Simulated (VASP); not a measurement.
# C (P6_3/mmc) in VASP: a series of runs

The runs below take C through single point, with PBE+D3(BJ).

Program: VASP 6.6.1. These are calculated values, not measurements. Logs are shortened: lines on timing, memory, paths and dates and some standing lists are left out, and cuts for length are marked.

## Step 1: The crystal as given

It takes space group P6_3/mmc (No. 194, hexagonal). The conventional cell has a = 2.456 Å, b = 2.456 Å, c = 6.696 Å, α = 90.00°, β = 90.00°, γ = 120.00°. C (site symmetry -6m2) has 3 C at 1.42 Å as nearest neighbours. C (site symmetry -6m2) has 3 C at 1.42 Å as nearest neighbours.

## Step 2: Single point, PBE+D3(BJ)

Input file INCAR:

```
SYSTEM = C
  ALGO = Fast
  EDIFF = 1E-7
  ENCUT = 520
  GGA = PE
  ISIF = 2
  ISMEAR = 0
  IVDW = 12
  LASPH = .TRUE.
  LCHARG = .FALSE.
  LREAL = .FALSE.
  LWAVE = .FALSE.
  NELM = 80
  PREC = Accurate
  SIGMA = 0.02
```

Input file KPOINTS:

```
k-points
0
G
  9 9 4
  0 0 0
```

Input file POSCAR:

```
C
1.0
    2.4560000000      0.0000000000      0.0000000000
   -1.2280000000      2.1269583900      0.0000000000
    0.0000000000      0.0000000000      6.6960000000
C
4
Direct
    0.0000000000      0.0000000000      0.7500000000
    0.0000000000      0.0000000000      0.2500000000
    0.3333333300      0.6666666700      0.7500000000
    0.6666666700      0.3333333300      0.2500000000
```

Potentials or basis: VASP PAW PBE potentials, release 64 (C).

Started as:

```sh
$ cat potpaw_PBE.64/C/POTCAR > POTCAR
$ mpirun -np 1 vasp_std > vasp.out
```

OUTCAR:

```text
SYSTEM = C
   EDIFF = 1E-7
   ENCUT = 520
   GGA = PE
   ISIF = 2
   ISMEAR = 0
   IVDW = 12
   LASPH = .TRUE.
   LREAL = .FALSE.
   NELM = 80
   PREC = Accurate
 IVDW          = 12

 ion  position               nearest neighbor table
   1  0.000  0.000  0.750-   3 1.42   3 1.42   3 1.42
   2  0.000  0.000  0.250-   4 1.42   4 1.42   4 1.42
   3  0.333  0.667  0.750-   1 1.42   1 1.42   1 1.42
   4  0.667  0.333  0.250-   2 1.42   2 1.42   2 1.42

  LATTYP: Found a hexagonal cell.
 ALAT       =     2.4560000000
 C/A-ratio  =     2.7263843648

  Lattice vectors:

 A1 = (   2.4560000000,   0.0000000000,   0.0000000000)
 A2 = (  -1.2280000000,   2.1269583900,   0.0000000000)
 A3 = (   0.0000000000,   0.0000000000,   6.6960000000)

Analysis of symmetry for initial positions (statically):
=====================================================================
 Subroutine PRICEL returns:
 Original cell was already a primitive cell.

 Routine SETGRP: Setting up the symmetry group for a
 hexagonal supercell.

 Subroutine GETGRP returns: Found 24 space group operations
 (whereof 12 operations were pure point group operations)
 out of a pool of 24 trial point group operations.

The static configuration has the point symmetry D_3d.
 The point group associated with its full space group is D_6h.

Analysis of symmetry for dynamics (positions and initial velocities):
=====================================================================
 Subroutine PRICEL returns:
 Original cell was already a primitive cell.

 Routine SETGRP: Setting up the symmetry group for a
 hexagonal supercell.

 Subroutine GETGRP returns: Found 24 space group operations
 (whereof 12 operations were pure point group operations)
 out of a pool of 24 trial point group operations.

The dynamic configuration has the point symmetry D_3d.
 The point group associated with its full space group is D_6h.

 Subroutine INISYM returns: Found 24 space group operations
 (whereof 12 operations are pure point group operations),
 and found     1 'primitive' translations

----------------------------------------------------------------------------------------

                                     Primitive cell

  volume of cell :      34.9786

  direct lattice vectors                    reciprocal lattice vectors
     2.456000000  0.000000000  0.000000000     0.407166124  0.235077471  0.000000000
    -1.228000000  2.126958390  0.000000000     0.000000000  0.470154943  0.000000000
[... 104 lines left out ...]
   ISMEAR =     0;   SIGMA  =   0.02  broadening in eV -4-tet -1-fermi 0-gaus
   EFERMI_NEDOS =   21; number of points for ismear=-14 and -15
   IALGO  =     68    algorithm
   IMIX   =      4    mixing-type and parameters
     AMIX     =   0.40;   BMIX     =  1.00
     AMIX_MAG =   1.60;   BMIX_MAG =  1.00
  volume/ion in A,a.u.               =       8.74        59.01
  Fermi-wavevector in a.u.,A,eV,Ry     =   1.261384  2.383670 21.648079  1.591089
  Thomas-Fermi vector in A             =   2.394846
   LORBIT       =      0    0 simple, 1 ext, 2 COOP (PROOUT), +10 PAW based schemes
   GGA     = PE    functional components
   LHFCALC =     F    Hartree Fock is set to
   AEXX    =    0.0000 exact exchange contribution
   IVDW    =    12    specifies the selected vdW correction
   LEPSILON=     F    determine dielectric tensor
   LRPA    =     F    only Hartree local field effects (RPA)
 non-spin polarized calculation
 RMM-DIIS sequential band-by-band and
 Gauss-broadening in eV      SIGMA  =   0.02
  energy-cutoff  :      520.00
  volume of cell :       34.98
 maximum number of plane-waves:       979
   NGX =  9   NGY =  9   NGZ = 25

 number of electron      15.9999994 magnetization

 Free energy of the ion-electron system (eV)
  ---------------------------------------------------
  ext. energy  EPLUGINS =         0.00000000
  ---------------------------------------------------
  free energy    TOTEN  =       -36.81684474 eV

  energy without entropy =      -36.81629106  energy(sigma->0) =      -36.81656790

 E-fermi :   4.7557     XC(G=0): -10.3605

 val. band max:        4.7547665192   @ k =   0.3333   0.3333   0.5000
 cond. band min:       4.7559495989   @ k =   0.3333   0.3333   0.2500
 fundamental gap:      0.0011830797
 Fermi energy:         4.7556705862

 k-point     1 :       0.0000    0.0000    0.0000
  band No.  band energies     occupation
      1     -14.9802      2.00000
      2     -14.6767      2.00000
      3      -3.8316      2.00000
      4      -1.8514      2.00000
      5       1.7487      2.00000
      6       1.7487      2.00000
      7       1.7671      2.00000
      8       1.7671      2.00000
      9       9.0224      0.00000
     10      13.1554      0.00000
     11      13.1708      0.00000
     12      13.2075      0.00000
[... 331 lines left out ...]
 k-point    24 :       0.3333    0.3333    0.2500
  band No.  band energies     occupation
      1      -7.9128      2.00000
      2      -7.8413      2.00000
      3      -7.8413      2.00000
      4      -7.7774      2.00000
      5      -5.8528      2.00000
      6      -5.8528      2.00000
      7       4.2996      2.00000
      8       4.7559      0.98426
      9       4.7559      0.98426
     10       5.2567      0.00000
     11      15.3143      0.00000
     12      15.3143      0.00000

 [... further k-points ...]

------------------------ aborting loop because EDIFF is reached ----------------------------------------

 Edisp (eV)   -0.62732

 E8    (eV) :    -0.1778

  FORCE on cell =-STRESS in cart. coord.  units (eV):
  Direction    XX          YY          ZZ          XY          YZ          ZX
  --------------------------------------------------------------------------------------
  -------------------------------------------------------------------------------------
  Total       1.26121     1.26121    -0.01603     0.00000     0.00000     0.00000
  in kB      57.76915    57.76915    -0.73441     0.00000     0.00000     0.00000
  external pressure =       38.27 kB  Pullay stress =        0.00 kB

 VOLUME and BASIS-vectors are now :
 -----------------------------------------------------------------------------
  energy-cutoff  :      520.00
  volume of cell :       34.98
      direct lattice vectors                 reciprocal lattice vectors
     2.456000000  0.000000000  0.000000000     0.407166124  0.235077471  0.000000000
    -1.228000000  2.126958390  0.000000000     0.000000000  0.470154943  0.000000000
     0.000000000  0.000000000  6.696000000     0.000000000  0.000000000  0.149342891

 POSITION                                       TOTAL-FORCE (eV/Angst)
 -----------------------------------------------------------------------------------
      0.00000      0.00000      5.02200         0.000000      0.000000     -0.000000
      0.00000      0.00000      1.67400        -0.000000     -0.000000     -0.000000
     -0.00000      1.41797      5.02200        -0.000000      0.000000      0.000000
      1.22800      0.70899      1.67400         0.000000     -0.000000      0.000000
 -----------------------------------------------------------------------------------
    total drift:                               -0.000000      0.000000     -0.000000

  FREE ENERGIE OF THE ION-ELECTRON SYSTEM (eV)
  ---------------------------------------------------
  free  energy   TOTEN  =       -37.4441684067 eV

  energy  without entropy=      -37.4436147215  energy(sigma->0) =      -37.44389156
```

stdout:

```text
POSCAR found type information on POSCAR C
 POSCAR found :  1 types and       4 ions
 scaLAPACK will be used
 LDA part: xc-table for (Slater+PW92), standard interpolation
 POSCAR, INCAR and KPOINTS ok, starting setup
 FFT: planning ... GRIDC
 FFT: planning ... GRID_SOFT
 FFT: planning ... GRID
 WAVECAR not read
 entering main loop
WARNING in EDDRMM: call to ZHEGV failed, returncode =   8  4     12
```

Run time: 8.9 s. Hardware: 1 thread of Intel Xeon 6975P-C (Granite Rapids), shared host; peak memory 0.15 GiB.

What came out:

- Free energy: -37.4442 eV
- Pressure: 3.8 GPa
- Band gap on the k mesh: none (metal or under the smearing width)
- Dispersion energy per atom: -0.157 eV

Levels at points of the mesh, in eV from the Fermi level:
```
           k point  band 4  band 5  band 6  band 7  band 8  band 9  band 10  band 11  band 12
(0.00, 0.00, 0.00)   -6.61   -3.01   -3.01   -2.99   -2.99    4.27     8.40     8.42     8.45
(0.00, 0.00, 0.50)   -7.69   -3.00   -3.00   -3.00   -3.00    8.42     8.42     8.43     8.43
```

## Step 3: Single point, PBE+D3(BJ)

INCAR is that of step 2.

Input file KPOINTS:

```
k-points
0
G
  12 12 4
  0 0 0
```

POSCAR is that of step 2.

Potentials or basis: VASP PAW PBE potentials, release 64 (C).

Started as:

```sh
$ cat potpaw_PBE.64/C/POTCAR > POTCAR
$ mpirun -np 1 vasp_std > vasp.out
```

Run time: 16 s. Hardware: 1 thread of Intel Xeon 6975P-C (Granite Rapids), shared host; peak memory 0.15 GiB.

Results (log left out):

```
Free energy                : -37.4571 eV
Pressure                   : 3.8 GPa
Band gap on the k mesh     : none (metal or under the smearing width)
Dispersion energy per atom : -0.157 eV
```

Stress tensor (GPa, compression positive):
```
5.66 0.00 0.00
0.00 5.66 0.00
0.00 0.00 0.04
```

Levels at points of the mesh, in eV from the Fermi level:
```
           k point  band 6  band 7  band 8  band 9  band 10  band 11
(0.00, 0.00, 0.00)   -3.01   -2.99   -2.99    4.27     8.40     8.41
(0.50, 0.00, 0.00)   -6.39   -2.78   -2.09    1.52     2.20     7.32
(0.00, 0.00, 0.50)   -3.00   -3.00   -3.00    8.42     8.43     8.43
(0.50, 0.00, 0.50)   -6.41   -2.37   -2.37    1.66     1.66     7.52
```

## Step 4: Single point, PBE+D3(BJ)

INCAR is that of step 3.

Input file KPOINTS:

```
k-points
0
G
  15 15 6
  0 0 0
```

POSCAR is that of step 3.

Started as:

```sh
$ cat potpaw_PBE.64/C/POTCAR > POTCAR
$ mpirun -np 1 vasp_std > vasp.out
```

Run time: 27 s. Hardware: 1 thread of Intel Xeon 6975P-C (Granite Rapids), shared host; peak memory 0.17 GiB.

Results (log left out):

```yaml
Free_energy: -37.4616 eV
Pressure: 3.8 GPa
Band_gap_on_the_k_mesh: none (metal or under the smearing width)
Dispersion_energy_per_atom: -0.157 eV
```

Stress tensor (GPa, compression positive):
```
5.61 0.00 0.00
0.00 5.61 0.00
0.00 0.00 0.06
```

Levels at points of the mesh, in eV from the Fermi level:
```tsv
k point	band 5	band 6	band 7	band 8	band 9	band 10	band 11	band 12
(0.00, 0.00, 0.00)	-3.01	-3.01	-2.99	-2.99	4.27	8.40	8.41	8.45
(0.00, 0.00, 0.50)	-3.00	-3.00	-3.00	-3.00	8.42	8.43	8.43	8.43
```

## Step 5: Single point, PBE+D3(BJ)

INCAR is that of step 4.

Input file KPOINTS:

```
k-points
0
G
  21 21 8
  0 0 0
```

POSCAR is that of step 4.

Started as:

```sh
$ cat potpaw_PBE.64/C/POTCAR > POTCAR
$ mpirun -np 1 vasp_std > vasp.out
```

It took 57 s on 1 thread of Intel Xeon 6975P-C (Granite Rapids), shared host; peak memory 0.21 GiB.

It converged, with:

- Free energy: -37.4641 eV
- Pressure: 3.8 GPa
- Band gap on the k mesh: none (metal or under the smearing width)
- Dispersion energy per atom: -0.157 eV

Stress tensor (GPa, compression positive):
```
5.59 0.00 0.00
0.00 5.59 0.00
0.00 0.00 0.09
```

Levels at points of the mesh, in eV from the Fermi level:
```tsv
k point	band 5	band 6	band 7	band 8	band 9	band 10	band 11	band 12
(0.00, 0.00, 0.00)	-3.01	-3.01	-2.99	-2.99	4.27	8.40	8.41	8.45
(0.00, 0.00, 0.50)	-3.00	-3.00	-3.00	-3.00	8.42	8.42	8.43	8.43
```

## Step 6: Single point, PBE+D3(BJ)

Changes to INCAR since step 5:

```diff
@@ -3,3 +3,3 @@
   EDIFF = 1E-7
-  ENCUT = 520
+  ENCUT = 200
   GGA = PE
```

Input file KPOINTS:

```
k-points
0
G
  12 12 4
  0 0 0
```

POSCAR is that of step 5.

Potentials or basis: VASP PAW PBE potentials, release 64 (C).

Started as:

```sh
$ cat potpaw_PBE.64/C/POTCAR > POTCAR
$ mpirun -np 1 vasp_std > vasp.out
```

Wall time 3.9 s (1 thread of Intel Xeon 6975P-C (Granite Rapids), shared host); peak memory 0.12 GiB.

The run converged, but a check on its numbers failed (symmetry, net force, bounds or a known fault of this set-up), so they aren't taken as properties of the crystal.

Caveat: the cutoff lies under the usual one of these potentials, so the numbers hold a large basis-set error; the pressure on the cell as given is tens of GPa.

## Step 7: The runs side by side

```tsv
k mesh	gap on the mesh (eV)	pressure (GPa)
9 × 9 × 4	none	3.8
12 × 12 × 4	none	3.8
15 × 15 × 6	none	3.8
21 × 21 × 8	none	3.8
```

Alike in all rows: task single point; level PBE+D3(BJ); potentials or basis VASP PAW PBE potentials, release 64 (C); no spin polarisation; cell as given; cutoff (eV) 520; smearing gaussian 0.02 eV.

Every run on the cell as given and a fine mesh finds a metal.

Total energies depend on the potentials used, so only differences within one code and one set of settings carry meaning.
